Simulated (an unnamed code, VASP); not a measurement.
# ZnO (P6_3mc) in two plane-wave programs, part 2 of 2

Wanted: the spread between two codes on one cell, functional and k mesh. The cell is taken from a series of runs on this material, whose earlier steps may have relaxed, scaled, displaced or heated it; both programs get it as it stands.

VASP 6.6.1 and the unnamed code.

So far. Step 2 (VASP: single point, r2SCAN): The run ends at a pressure of 0.76 GPa, with forces up to 0.0093 eV/Å.

### Step 3. The unnamed code: single point, r2SCAN

Level of this step: the unnamed code beside VASP: Kohn-Sham DFT, plane waves, r2SCAN (unnamed code).

The unnamed code runs on its default PAW (the set named soft_2) files.

The same cell, functional and mesh now go to the unnamed code.

Input file input.yaml:

```yaml
crystal:
  lattice:
    - [3.235286263333, 0.0, 0.0]
    - [-1.61764313, 2.80184009, 0.0]
    - [0.0, 0.0, 5.211028895]
  atoms:
    - { symbol: Zn, position: [0.3333333333333, 0.6666666666667, 0.499667342] }
    - { symbol: O, position: [0.6666666666667, 0.3333333333333, 0.379342658] }
    - { symbol: O, position: [0.3333333333333, 0.6666666666667, 0.879342658] }
    - { symbol: Zn, position: [0.6666666666667, 0.3333333333333, 0.999667342] }
basis:
  ecutwfc: 500.0
  ecutrho_ratio: 4
  xc_grid: 2
  fft_grid_basis: typed
  precision: f64
kpoints:
  mp_grid: { grid: [6, 6, 4], shift: [0.5, 0.5, 0.5] }
  band_path: { path: [VBM, CBM], npoints: 1 }
hamiltonian:
  xc: r2scan
  pseudopotentials: { kind: paw }
scf:
  max_iter: 120
  self_checks: high
  occupations: { method: fixed }
output:
  forces: true
checkpoint:
  write: "../host.point.run"
  compress: false
  write_wavefunctions: true
  write_every: 100000
```

The run is started by

```console
$ dft run input.yaml --threads 4 --pin off --max-ram 7536MiB --backend cpu --events-out ev --progress --plain --runs-dir out
```

Numbers of over 12 decimals in the logs are rounded to 6 here.

The program printed:

```text
Warning: crystal.symmetry: narrowed to the stabiliser of the k-point mesh — unitary ops 12 → 4; excluded 8 operations that carry a point of the 6×6×4 mesh (shift [0.5, 0.5, 0.5]) off the mesh (the run samples exactly the mesh kpoints.mp_grid names, as under crystal.symmetry.detect: false, and its converged state has the mesh's symmetry, not the crystal's; ε∞, the Born charges and the force constants of a linear response (`dielectric:` by the response, `phonons.method: dfpt`) are averaged over those of the crystal's operations that the state keeps within a tolerance, where `mesh_tensors`, `unaveraged_element` or `gamma_mean_max_change_ev_ang2` stands beside them; [rest of the remark cut]
Engine: dft, aarch64-unknown-linux-gnu
Pseudopotentials: kind: paw
Pseudopotential: Zn, paw, valence charge 12, recommended cutoff 500 eV (meta_gga), Zn.paw
Pseudopotential: O, paw, valence charge 6, recommended cutoff 500 eV (meta_gga), O.paw
Functional definition: r2SCAN
  parameter k0 = 0.174
  parameter k1 = 0.065
  parameter a1 = 4.9479
  exchange = r2scan_x(k0 = k0, k1 = k1, a1 = a1)
  correlation = r2scan_c
Crystal: 4 atoms, lattice volume = 47.237 Å³
Basis set: ecut = 500 eV, 1165 PW (Γ), exchange–correlation on 48×48×80 points (8 copies of the dense FFT grid, shifted against one another)
Bands: 22, of which v1, the nominal top of the filled ones, is band 18 counted from 1 (17 counted from 0)
Symmetry: 4 space group operations
k-points: 24 of 144 (time reversal used)
Non-local potential: Zn, projectors of the file, l = 0: 2, l = 1: 2, l = 2: 3, l = 3: 1
Non-local potential: O, projectors of the file, l = 0: 2, l = 1: 2, l = 2: 1
PAW form: soft (Blöchl's): semilocal exchange-correlation on the pseudo side does not see the compensation charge
PAW frozen core: Zn, regenerated for the run's functional (the file was generated under x = pbe(κ = 0.804, μ = 0.219515), c = pbe(β = 0.066725))
PAW frozen core: O, regenerated for the run's functional (the file was generated under x = pbe(κ = 0.804, μ = 0.219515), c = pbe(β = 0.066725))
PAW one-centre angular grid: Zn, 590 points (default); XC on 261 of its mesh's 2673 points in the sphere
PAW one-centre angular grid: O, 302 points (default); XC on 160 Gauss nodes
Initial density: superposition of atomic densities (neutral atoms: chi_scale 0, normalization atom), corrected by the library's trained network
Initial wavefunctions: pseudopotential atomic-orbital guess
Functional: x = r2scan, c = r2scan; τ floored in thin density (d = 2e-4 eV/Å³)
SCF iter   1: F=—  HF=-7789.831384 eV  |F-HF|=—  |Δ(HF+E_count)|=         —  Δρ=2.03e-2  dr2=9.43e-2  dr2_τ=1.00e-1  ethr=1.77e-3  ⟨swp⟩=4.9  Hψ=2060  notcnv=0  defer=47
preconditioner: auto → Resta (q_TF=auto, 2.608 Å⁻¹)  ε∞=6.6  [insulator: Δε(μ)=2.228 eV  Ē_g=13.719 eV  n_scr=22 (ndim 8)  ℏωp=32.4 eV  f_vac=0.033  ε∞_Penn≈6.6]
SCF iter   2: F=—  HF=-7789.856064 eV  |F-HF|=—  |Δ(HF+E_count)|=   2.47e-2  Δρ=4.94e-3  dr2=9.39e-3  dr2_τ=6.72e-4  ethr=2.62e-4  ⟨swp⟩=2.2  Hψ=1160  notcnv=0  defer=45
SCF iter   3: F=—  HF=-7789.853467 eV  |F-HF|=—  |Δ(HF+E_count)|=   2.60e-3  Δρ=4.77e-3  dr2=5.38e-3  dr2_τ=2.13e-4  ethr=2.61e-5  ⟨swp⟩=2.0  Hψ=960  notcnv=0  defer=48
SCF iter   4: F=—  HF=-7789.852279 eV  |F-HF|=—  |Δ(HF+E_count)|=   1.19e-3  Δρ=5.52e-4  dr2=1.14e-4  dr2_τ=2.64e-5  ethr=1.50e-5  ⟨swp⟩=3.0  Hψ=951  notcnv=0  defer=48
SCF iter   5: F=—  HF=-7789.852356 eV  |F-HF|=—  |Δ(HF+E_count)|=   7.77e-5  Δρ=2.93e-4  dr2=2.37e-5  dr2_τ=2.01e-6  ethr=3.16e-7  ⟨swp⟩=2.3  Hψ=877  notcnv=0  defer=22
SCF iter   6: F=—  HF=-7789.852379 eV  |F-HF|=—  |Δ(HF+E_count)|=   2.25e-5  Δρ=4.47e-5  dr2=1.04e-6  dr2_τ=1.56e-8  ethr=6.59e-8  ⟨swp⟩=2.0  Hψ=851  notcnv=0
SCF iter   7: F=—  HF=-7789.852379 eV  |F-HF|=—  |Δ(HF+E_count)|=   6.86e-7  Δρ=1.64e-5  dr2=1.08e-7  dr2_τ=7.03e-9  ethr=2.89e-9  ⟨swp⟩=2.0  Hψ=917  notcnv=0
SCF iter   8: F=-7789.852379 eV  HF=-7789.852379 eV  |F-HF|=3.61e-8  |Δ(HF+E_count)|=   2.36e-8  Δρ=1.04e-5  dr2=4.83e-8  dr2_τ=3.82e-9  ethr=2.78e-10  ⟨swp⟩=6.2  Hψ=2505  notcnv=0
SCF 1 converged in 8 iterations: F = -7789.852379 eV  dr2 = 4.83e-8
  greatest PAW one-centre occupation: 0.987 electrons in one spin orbital (limit 2), on the Zn atom at site 3 (counted from 0), in its partial waves of l = 2
NSCF: frozen V_eff on 52 k-points
NSCF: frozen V_eff on 52 k-points
[...]
SCF converged after 8 iterations
Free energy (F): -7789.852379 eV
Harris-Foulkes:  -7789.852379 eV  (|F-HF|=3.61e-8)
Internal energy: -7789.852379 eV  (E = F + TS)
E sigma→0 (E₀):  -7789.852379 eV
Fermi energy:    6.885128 eV
--- Per-component energies (eV) ---
  E_band       = 49.643625
  E_kinetic    = 612.816889
  E_local      = -4005.878360  (includes V_loc(G=0)·N_el)
  E_nonlocal   = 1342.588587
  E_hartree    = 1653.154306
  E_xc         = -392.764147
  E_vxc        = -315.775153  (∫ρ·V_xc dr)
  E_paw        = -4029.058476  (= ΣΔE_a)
  E_vpaw       = -909.560436  (= ΣTr[D̂ρ^β])
  E_aug_tail   = 0.001862  (compensation charges beyond the density's cutoff)
  E_vtau       = 19.149433  (kinetic-family band-sum trace: ∫τ·v_τ [+ j·A + Jᵃ·Aᵃ] dr)
  E_ewald      = -2970.283921
  E_core_change = -0.429119  (= ΣΔE_core)
  E_smearing   = -0.000000  (= −TS)
  E_closure    = -0.000000  (closes the sum)
  Σ components = -7789.852379   (vs F -7789.852379, Δ=0.00e0)
--- Forces (eV/Å), atoms counted from 1 ---
  atom   1  Zn     0.00029564    -0.00017069    -0.00439865
  atom   2  O      0.00009670    -0.00005583    -0.00438678
  atom   3  O     -0.00009670     0.00005583    -0.00438678
  atom   4  Zn    -0.00029564     0.00017069    -0.00439865
  max |Σ_I F_I| component: 1.76e-2 eV/Å
--- Band table (eV; the first three rows and the last of 24) ---
  k-point 0: bands = [... 14 lower, 5.7557, 6.0543, 6.6915, 6.7643, 9.5785, 13.4739, 15.9352, 18.9812]
  k-point 1: bands = [... 14 lower, 5.8414, 6.1499, 6.3395, 6.5142, 10.7456, 12.2688, 16.9427, 18.5908]
  k-point 2: bands = [... 14 lower, 4.8057, 5.1766, 6.2606, 6.3067, 11.4609, 14.7383, 15.9983, 16.8538]
  k-point 23: bands = [... 14 lower, 5.1068, 5.2294, 5.7601, 5.8264, 12.8040, 13.6037, 16.0777, 16.3803]
```

The job ended after 5.1 s (4 threads of Arm Neoverse V1, shared host; peak memory 0.36 GiB).

### Step 4. Comparison

Known differences besides the potentials themselves: VASP keeps PBE cores, the unnamed code makes them for the functional; fixed occupations in the unnamed code, narrow Gaussian smearing in VASP; the cutoff is 500 eV in the unnamed code and 580 eV in VASP. Total energies have different zeros and are not compared.

Compared:

```csv
quantity,unnamed code,VASP,difference
gap on the k mesh (eV),2.097,2.095,+0.001
```

The largest component of a force difference here is 9 meV/Å. A gap on the mesh is an upper bound, since the band edges may lie between its points.

### Step 5. Summary of results

| Quantity | Value |
| --- | --- |
| difference in gap on the k mesh (single point, r2SCAN) | 0.0012 eV |

What this shows: The difference in gap on the k mesh is 0.0012 eV (single point, r2SCAN), within the 0.08 eV picked in this series as the mark of a large difference. 1 further pair of this series is not shown here. Such differences can come from data sets, numerical settings and the points named under the comparisons, not from the functional's error against experiment.

[Lines on the potential files, build, host, timing and source positions are cut from VASP's logs without a mark.]

[Logs are printed without paths, hosts, clocks, repeated set-up lines and the standing remarks that a program may print on its own settings, such as how far it seeks lower states.]

[Hosts, paths, dates, database ids (printed as entryN), source tags and the programs' standing remarks are cut or masked in the printed files.]

[VASP runs that did not converge can be left out without a line of their own.]
